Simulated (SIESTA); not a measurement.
**HgS under changes of volume**

One of the cells (25.047 Å³/atom); the others are scaled copies at fixed shape and fractional positions:

```xyz
2
Lattice="0.0000 2.9259 2.9259 2.9259 0.0000 2.9259 2.9259 2.9259 0.0000" Properties=species:S:1:pos:R:3 pbc="T T T"
Hg    0.0000    0.0000    0.0000
S     4.3888    4.3888    4.3888
```

Measurements of this composition are mostly on another form, of space group No. 152.

| Quantity | Value |
| --- | --- |
| Program | SIESTA 5.4.2 |
| Functional | PBE |
| Potentials or basis | PseudoDojo 0.4 standard (PBE files, fully relativistic) |
| Basis | DZP (energy shift 0.002 Ry) |
| Grid cutoff | 800 Ry |
| Energy shift | 0.002 Ry |
| k mesh | 6 × 6 × 6 |
| Occupations | fermi-dirac, width 0.05 eV |
| Spin | non-collinear spin, zero start, spin-orbit coupling |
| Starting moments | [[0.0, 0.0, 0.0], [0.0, 0.0, 0.0]] μB |

| volume (Å³/atom) | energy over the lowest point (meV/atom) | pressure (GPa) |
| --- | --- | --- |
| 23.544 | 52.17 | 7.4 |
| 24.045 | ? | ? |
| 24.546 | 17.14 | 3.9 |
| 25.047 | 7.22 | 2.4 |
| 25.548 | 1.64 | 1.1 |
| 26.049 | 0.00 | -0.1 |
| 26.550 | 1.97 | -1.1 |

Question: What does the run at 24.045 Å³/atom give?

Answer: Energy over the lowest point 31.97 meV/atom; pressure 5.6 GPa.

Worked out: A Birch-Murnaghan fit of order 3 (a polynomial in V^(-2/3)) to the other rows has its minimum at 26.02 Å³/atom with B0 = V·E''(V) = 60 GPa and B' = 4.3. It gives 31.96 meV/atom at 24.045 Å³/atom, against the run's 31.97, and -dE/dV = 5.6 GPa, against 5.6.

Energies are extrapolated to zero smearing.

Caveats: semicore shells carry a single zeta, which can move pressures by several GPa and volumes by a few percent; the basis of atomic orbitals isn't converged, which shifts pressures, moduli and gaps.

Timing: 7 timed runs behind this (PBE single point with spin-orbit coupling; inputs of 2 atoms) took 39 to 45 s of wall time each (median 42 s), on one thread of Arm Neoverse V1. Launch command of the longest: `siesta < HgS.fdf > HgS.out 2>&1`. The hosts were shared with other jobs.
